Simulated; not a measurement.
**Formation energy of Li₃Sb**

Level of theory: DFT, PBE, scalar-relativistic, no spin polarisation; plane waves to 420 eV with PAW datasets, 10×10×10 k-mesh, Gaussian smearing of 0.05 eV; PAW files: the program's generated set soft_2.

The chain of runs began from a cell as deposited in COD, expanded in volume.

It takes space group Fm-3m (No. 225, cubic). The conventional cell has a = 6.550 Å, b = 6.550 Å, c = 6.550 Å, α = 90.00°, β = 90.00°, γ = 90.00°. Li (site symmetry m-3m) is surrounded by 8 Li at 2.84 Å. Li (site symmetry -43m) is surrounded by 4 Li at 2.84 Å and 4 Sb at 2.84 Å. Around Sb (site symmetry m-3m) lie 8 Li at 2.84 Å. (Shells end 15 % past the nearest neighbour.)

The elements were computed in their standard states with the same datasets, cutoff and functional. Absolute energies hang on the potentials; compare differences alone.

Energy of the relaxed cell (4 atoms, smearing extrapolated to zero): -7101.123 eV. Elements, in eV/atom: Li -204.686, Sb -6484.489.

What is the formation energy?

[-7101.123 − (3 × -204.686 + 1 × -6484.489)] / 4 = -0.64 eV/atom, or -62 kJ per mole of atoms.

The value is for 0 K, without zero-point energy. A negative value shows stability against the elements alone, not against other compounds or structures.

Bader charges against formal ones: Li +0.84 (+1), Sb −2.51 (−3). The cations give up 84 % of the formal charge; Bader charges stay under formal ones because the anions' density reaches into the cations' basins, though a share this high marks a strongly ionic bond.

Formal charges Li⁺, Sb³⁻ balance and leave closed shells on every ion, so a band insulator is expected, and the gap is 0.71 eV.

Kohn–Sham gaps of semilocal functionals lie under measured ones, often by a third or more. These numbers lack spin–orbit coupling.

Run time: a run of the PBE single point behind this (4 atoms in its input) took 9.2 s on 4 threads of Arm Neoverse V2, with a peak memory of 0.42 GiB. The command was `dft run input.yaml --threads 4 --pin off --max-ram 7168MiB --backend cpu --events-out ev --progress --plain --runs-dir out`. The host was shared, and the program was a development build.
